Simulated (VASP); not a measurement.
In2Au3:

```
In Au
1.0
     4.62021    0.00000    0.00000
    -2.31010    4.00121    0.00000
     0.00000    0.00000    5.74620
In Au
2 3
Direct
  0.66667 0.33333 0.32167
  0.33333 0.66667 0.67833
  0.66667 0.33333 0.80654
  0.33333 0.66667 0.19346
  0.00000 0.00000 0.00000
```

The cell comes from a database or a generator and needn't be the stable form of this composition.

* Program: VASP 6.6.1
* Task: relaxation of cell and atoms
* Functional: PBE
* Potentials or basis: VASP PAW PBE potentials, release 64 (In_d, Au)
* Cutoff: 600 eV
* k mesh: 6 × 6 × 4
* Occupations: gaussian, width 0.1 eV
* Spin: no spin polarisation

At the start: pressure 3.2 GPa; volume 21.25 Å³/atom.

Task: How do energy, volume and symmetry change on relaxing?

Result: Over 7 steps the energy falls by 11.1 meV/atom and the volume is 22.02 Å³/atom (+3.6 %); space group P-3m1 (No. 164, to 0.05 Å).

The path:
| step | energy change (eV) | largest force (eV/Å) | pressure (GPa) | volume (Å³) |
| --- | --- | --- | --- | --- |
| 1 | 0.0000 | 0.0531 | 3.19 | 106.23 |
| 2 | -0.0300 | 0.1396 | -1.91 | 112.86 |
| 3 | -0.0438 | 0.0918 | -0.26 | 110.35 |
| 4 | -0.0515 | 0.0811 | -0.16 | 110.24 |
| 5 | -0.0549 | 0.0683 | 0.01 | 110.09 |
| 6 | -0.0550 | 0.0723 | 0.00 | 110.10 |
| 7 | -0.0557 | 0.0196 | 0.02 | 110.09 |

Final structure:
```cif
data_structure
_symmetry_space_group_name_H-M 'P 1'
_symmetry_Int_Tables_number 1
_cell_length_a 4.7257
_cell_length_b 4.7257
_cell_length_c 5.6925
_cell_angle_alpha 90.000
_cell_angle_beta 90.000
_cell_angle_gamma 120.000
_cell_volume 110.09
loop_
_atom_site_label
_atom_site_type_symbol
_atom_site_fract_x
_atom_site_fract_y
_atom_site_fract_z
_atom_site_occupancy
In1 In 0.66667 0.33333 0.31946 1
In2 In 0.33333 0.66667 0.68054 1
Au1 Au 0.66667 0.33333 0.80864 1
Au2 Au 0.33333 0.66667 0.19136 1
Au3 Au 0.00000 0.00000 0.00000 1
```

Timing: the PBE cell relaxation behind this (5 atoms in its input) took 6.2 min of wall time on one MPI rank of AMD EPYC 9R45 (Zen 5). Command: `mpirun -np 1 vasp_std > vasp.out`. The host was shared with other jobs, which can slow a run.
